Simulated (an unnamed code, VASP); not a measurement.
## TiH: VASP beside the unnamed code

The input INCAR:

```
PREC = Accurate ; ENCUT = 520
EDIFF = 1E-6 ; ISMEAR = -1
SIGMA = 0.05 ; LREAL = F
LASPH = T ; NELM = 100
ALGO = Normal ; ISIF = 2
LWAVE = F ; LCHARG = T
GGA = CA ; LELF = T
LVHAR = T ; NBANDS = 21
```

KPOINTS

```
Automatic mesh
0
Gamma
  8 8 5
```

Contents of POSCAR:

```
TiH
1.0
    2.9474928546      0.0000000000      0.0000000000
    0.0000000000      2.9474928546      0.0000000000
    0.0000000000      0.0000000000      4.5681404800
Ti H
2 2
Direct
    0.4050000000      0.0000000000      0.4525000000
    0.0000000000      0.5000000000      0.0000000000
    0.0950000000      0.0000000000      0.2975000000
    0.0000000000      0.0000000000      0.7500000000
```

Input for the unnamed code:

```yaml
crystal:
  lattice:
    - [2.9474928546, 0.0, 0.0]
    - [0.0, 2.9474928546, 0.0]
    - [0.0, 0.0, 4.56814048]
  atoms:
    - { symbol: Ti, position: [0.405, 0.0, 0.4525] }
    - { symbol: Ti, position: [0.0, 0.5, 0.0] }
    - { symbol: H, position: [0.095, 0.0, 0.2975] }
    - { symbol: H, position: [0.0, 0.0, 0.75] }
kpoints:
  mp_grid: { grid: [8, 8, 5] }
scf:
  occupations: { method: fermi_dirac, width: 0.05 }
hamiltonian:
  xc: lda
  pseudopotentials: { kind: paw }
output:
  forces: true
  stress: true
  eigenvalues: true
  populations: true
  write_density: true
  write_potential: true
  elf: true
  volumetric_format: npy
```

Change from the starting cell: shortest bond scaled by 0.62, PAW files.

Alike in both runs: task single point; functional LDA; k mesh 8 × 8 × 5; occupations fermi-dirac, width 0.05 eV; no spin polarisation.

|  | VASP | unnamed code |
| --- | --- | --- |
| version | VASP 6.6.1 | unnamed code |
| potentials or method | VASP PAW LDA potentials, release 64 (Ti_sv, H) | PAW with the unnamed code's default frozen-core files, scalar-relativistic |
| plane-wave cutoff (eV) | 520 | 420 |
| valence electrons in the cell | 26 | 26 |

|  | VASP | unnamed code | unnamed code less VASP |
| --- | --- | --- | --- |
| pressure (GPa) | 18.1 | 17.1 | -0.98 |
| largest component of the traceless stress (GPa) | 40.54 | 39.01 | -1.535 |
| rms of the force components (eV/Å) | 8.003 | 7.720 | -0.2832 |

Atom by atom the forces differ by 0.283 eV/Å (rms over components).

Caveats: so large a pressure means that the cell lies far from this level's equilibrium, or that cutoff or potentials fall short (VASP); forces of over 1 eV/Å show positions far from the minimum, so gaps and moduli don't describe the material at rest.

Run times:

- unnamed code: 2.5 s of wall time on 1 thread of an AMD EPYC 9R45 (Zen 5), started by `dft run input.yaml --threads 1 --pin off --max-ram 3072MiB --backend cpu --events-out ev --progress --plain --runs-dir out`.

Each run was timed once on a host shared with other jobs, which can slow it. A time includes anything else that the run computed. The unnamed code was a development build. These times show the scale of the cost.
